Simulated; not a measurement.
Crystal: ScF3.

```
Sc F
1.0
     4.01245    0.00000    0.00000
     0.00000    4.01245    0.00000
     0.00000    0.00000    4.01245
Sc F
1 3
Direct
  0.00000 0.00000 0.00000
  0.00000 0.00000 0.50000
  0.00000 0.50000 0.00000
  0.50000 0.00000 0.00000
```

* Program: an electronic-structure code
* Task: relaxation of cell and atoms
* Functional: PBE
* Dispersion: D3(BJ)
* Potentials or basis: built-in PAW
* Cutoff: 420 eV (not typed: the program's choice for these potentials)
* k mesh: 7 × 7 × 7
* Occupations: fermi-dirac, width 0.05 eV
* Spin: no spin polarisation

At the start: volume 16.15 Å³/atom.

How do energy, volume and symmetry change on relaxing?

It ends after 6 steps and the volume is 16.58 Å³/atom (+2.7 %); space group Pm-3m (No. 221, to 0.05 Å).

The path:
```csv
step,energy change (eV),largest force (eV/Å),volume (Å³)
1,0.0000,0.0000,64.60
2,-0.0080,0.0000,65.74
3,-0.0076,0.0000,66.20
4,-0.0137,0.0000,66.20
5,-0.0134,0.0000,66.34
6,-0.0138,0.0000,66.34
```

Final structure:
```xyz
4
Lattice="4.0481 0.0000 0.0000 0.0000 4.0481 0.0000 0.0000 0.0000 4.0481" Properties=species:S:1:pos:R:3 pbc="T T T"
Sc    0.0000    0.0000    0.0000
F     0.0000    0.0000    2.0240
F     0.0000    2.0240    0.0000
F     2.0240    0.0000    0.0000
```

Caveat: the plane-wave basis is chosen anew once the cell has moved, so the energies of steps on either side of that aren't comparable; the pressure holds a Pulay correction of +0.5 GPa for the finite cutoff.

The PBE+D3(BJ) cell relaxation behind this (4 atoms in its input) took 9.7 s of wall time on 2 threads of AMD EPYC (Zen 3), with a peak memory of 0.36 GiB. Command: `dft run input.yaml --threads 2 --pin off --max-ram 5632MiB --backend cpu --events-out ev --progress --plain --runs-dir out`. The host was shared, so the time is rough. The program was a development build.
